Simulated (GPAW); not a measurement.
A run of GPAW 26.7.0 is set up as follows.

The input run.py:

```python
from ase.dft.bandgap import bandgap
from ase.io import read, write
from ase.units import GPa
from gpaw import GPAW, PW

atoms = read('HgS.xyz')

calc = GPAW(mode=PW(600),
            xc='LDA',
            kpts={'size': (6, 6, 6), 'gamma': True},
            occupations={'name': 'fermi-dirac', 'width': 0.05},
            setups={'S': 'v3'},
            nbands=-9,
            convergence={'density': 1e-05, 'energy': 1e-05},
            maxiter=150,
            txt='gpaw.txt')
atoms.calc = calc
energy = atoms.get_potential_energy()
forces = atoms.get_forces()
stress = atoms.get_stress()
calc.write('gs.gpw')
write('result.traj', atoms)
print(f'Energy: {energy:.6f} eV')
print('Forces (eV/A):')
print(forces.round(4))
print('Stress (GPa):', (stress / GPa).round(3))
print('Fermi level:', round(calc.get_fermi_level(), 4), 'eV')
print(f'Gap: {bandgap(calc)[0]:.4f} eV, direct: {bandgap(calc, direct=True)[0]:.4f} eV')

path = atoms.cell.bandpath('GXWKGLUWLK,UX', npoints=60, eps=1e-4)
bs_calc = calc.fixed_density(kpts=path, symmetry='off', nbands=-20,
                             convergence={'bands': 'CBM+6.0', 'eigenstates': 1e-6}, txt='bands.txt')
bs = bs_calc.band_structure()
bs.write('bs.json')
print(f'Gap on the path: {bandgap(bs_calc)[0]:.4f} eV')
```

File HgS.xyz:

```xyz
2
Lattice="0.0000000000 2.9258500000 2.9258500000 2.9258500000 0.0000000000 2.9258500000 2.9258500000 2.9258500000 0.0000000000" Properties=species:S:1:pos:R:3 pbc="T T T"
Hg     0.0000000000      0.0000000000      0.0000000000
S      4.3887750000      4.3887750000      4.3887750000
```

Potentials or basis: the program's PAW data sets (release 1.2.1) made for this functional, newer versions, pw.

Launch:

```bash
$ OMP_NUM_THREADS=1 python run.py
```

**Question.** What does it give for the pressure?

**Answer.** -0.8 GPa.

**Question.** What does it give for the band gap along the path?

**Answer.** None (metal or under the smearing width).

Levels at the corners of the path, in eV from the Fermi level:
```csv
point,band 9,band 10,band 11,band 12,band 13,band 14,band 15,band 16
Γ,-6.39,-0.61,-0.04,-0.04,-0.04,5.81,5.81,5.81
X,-5.95,-4.97,-2.42,-2.42,3.14,3.15,8.20,10.02
W,-5.59,-5.24,-2.93,-2.43,3.78,5.07,6.51,7.56
K,-5.72,-5.21,-2.99,-1.96,3.23,4.50,7.81,8.33
Γ,-6.39,-0.61,-0.04,-0.04,-0.04,5.81,5.81,5.81
L,-5.97,-5.62,-1.03,-1.03,1.46,6.56,6.56,6.65
U,-5.72,-5.21,-2.99,-1.96,3.23,4.50,7.81,8.33
W,-5.59,-5.24,-2.93,-2.43,3.78,5.07,6.51,7.56
L,-5.97,-5.62,-1.03,-1.03,1.46,6.56,6.56,6.65
K,-5.72,-5.21,-2.99,-1.96,3.23,4.50,7.81,8.33
U,-5.72,-5.21,-2.99,-1.96,3.23,4.50,7.81,8.33
X,-5.95,-4.97,-2.42,-2.42,3.14,3.15,8.20,10.02
```

Caveat: spin-orbit coupling is left out, which moves the levels of the heavy elements.

Time and hardware: the LDA band structure behind this (2 atoms in its input) took 33 s of wall time on one thread of Arm Neoverse V2. The host was shared with other jobs, which can slow a run.
